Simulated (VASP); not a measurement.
IrRu:

```
Ir Ru
1.0
     2.72491    0.00000    0.00000
    -1.36246    2.35984    0.00000
     0.00000    0.00000    4.33070
Ir Ru
1 1
Cartesian
  0.0000 0.0000 2.1653
  1.3625 0.7866 0.0000
```

The cell comes from a database or a generator and needn't be the stable form of this composition.

| Item | Value |
| --- | --- |
| Program | VASP 6.6.1 |
| Task | relaxation of cell and atoms |
| Functional | SCAN |
| Potentials or basis | VASP PAW PBE potentials, release 64 (Ir, Ru_pv) |
| Cutoff | 600 eV |
| k mesh | 11 × 11 × 6 |
| Occupations | methfessel-paxton, width 0.1 eV |
| Spin | no spin polarisation |

At the start: pressure -11.9 GPa; volume 13.92 Å³/atom.

Question: Where does the relaxation end?

Answer: Over 7 steps the energy falls by 18.7 meV/atom and the volume is 13.47 Å³/atom (-3.3 %); space group P-6m2 (No. 187, to 0.05 Å).

The path:
| step | energy change (eV) | largest force (eV/Å) | pressure (GPa) | volume (Å³) |
| --- | --- | --- | --- | --- |
| 1 | 0.0000 | 0.0000 | -11.93 | 27.85 |
| 2 | 0.4989 | 0.0000 | 63.76 | 23.87 |
| 3 | -0.0373 | 0.0000 | -0.39 | 26.96 |
| 4 | -0.0373 | 0.0000 | -0.08 | 26.94 |
| 5 | -0.0374 | 0.0000 | 0.18 | 26.92 |
| 6 | -0.0372 | 0.0000 | -0.57 | 26.97 |
| 7 | -0.0374 | 0.0000 | -0.03 | 26.94 |

Final structure:
```
CELL_PARAMETERS angstrom
2.69603 0.00000 0.00000
-1.34802 2.33483 0.00000
0.00000 0.00000 4.27897
ATOMIC_POSITIONS crystal
Ir 0.00000 0.00000 0.50000
Ru 0.66667 0.33333 0.00000
```

Caveat: the PAW data sets were made with another functional, which shifts forces and pressure a little.

The SCAN cell relaxation behind this (2 atoms in its input) took 4.9 min (wall time) on one MPI rank of Intel Xeon 6975P-C (Granite Rapids). The command was `mpirun -np 1 vasp_std > vasp.out`. The host was shared with other jobs, which can slow a run.
